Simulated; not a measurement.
# BaN₂ + BaZn → Ba₂ZnN₂

All three solids are relaxed on PAW files, and every method takes those cells: Ba₂ZnN₂ in I4/mmm, a = 4.12 Å, b = 4.12 Å, c = 12.79 Å, α = 90.00°, β = 90.00°, γ = 90.00°, 8×8×8 k mesh, smearing 0.02 eV; BaN₂ in C2/c, a = 7.03 Å, b = 4.35 Å, c = 7.21 Å, α = 90.00°, β = 104.79°, γ = 90.00°, 6×6×4 k mesh, smearing 0.02 eV; BaZn in Pm-3m, a = 3.99 Å, b = 3.99 Å, c = 3.99 Å, α = 90.00°, β = 90.00°, γ = 90.00°, 10×10×10 k mesh, smearing 0.05 eV.

The product's cell, then the reactants':

```
CELL_PARAMETERS angstrom
-2.06211 2.06211 6.39736
2.06211 -2.06211 6.39736
2.06211 2.06211 -6.39736
ATOMIC_POSITIONS crystal
Ba 0.34453 0.34453 0.00000
Ba 0.65547 0.65547 0.00000
Zn 0.00000 0.00000 0.00000
N 0.14193 0.14193 0.00000
N 0.85807 0.85807 0.00000
```

```
Ba N
1.0
     3.51405   -2.17403   -0.00521
     3.51405    2.17403   -0.00521
    -1.82939    0.00000    6.97263
Ba N
2 4
Direct
  0.79667 0.20333 0.25000
  0.20333 0.79667 0.75000
  0.15283 0.44343 0.04560
  0.55657 0.84717 0.45440
  0.84717 0.55657 0.95440
  0.44343 0.15283 0.54560
```

```xyz
2
Lattice="3.9912 0.0000 0.0000 0.0000 3.9912 0.0000 0.0000 0.0000 3.9912" Properties=species:S:1:pos:R:3 pbc="T T T"
Ba    0.0000    0.0000    0.0000
Zn    1.9956    1.9956    1.9956
```

Computed with an electronic-structure code; functional PBEsol, scalar-relativistic. Settings: no spin polarisation. Methods: LAPW: all electrons, basis error target 0.5 meV/atom; PAW: frozen-core files, cutoff 420 eV.

Energies are at zero smearing and zero temperature. The structures come from databases; a reactant may be hypothetical or may itself decompose, and needn't be the lowest polymorph.

Spin–orbit coupling is left out, which matters for the heavy atoms. The PAW files were made under PBE.

Q: What is the reaction energy per atom of the product, by each method?

A: LAPW -78.4 meV/atom; PAW -77.2 meV/atom. The product is favoured against these reactants.

Q: How does the volume change, and what would pressure do?

A: It changes by -6.9 %, so pressure favours the product.

Time and hardware: 6 timed runs behind this (inputs of 2 to 6 atoms) needed 6.1 s to 3.5 min of wall time each (median 43 s), on 2 threads of AMD EPYC 7R32 (Zen 2). Launch command: `dft run input.yaml --threads 2 --pin off --max-ram 5120MiB --backend cpu --events-out ev --progress --plain --runs-dir out`. The hosts were shared, so the times are rough. The program was a development build.
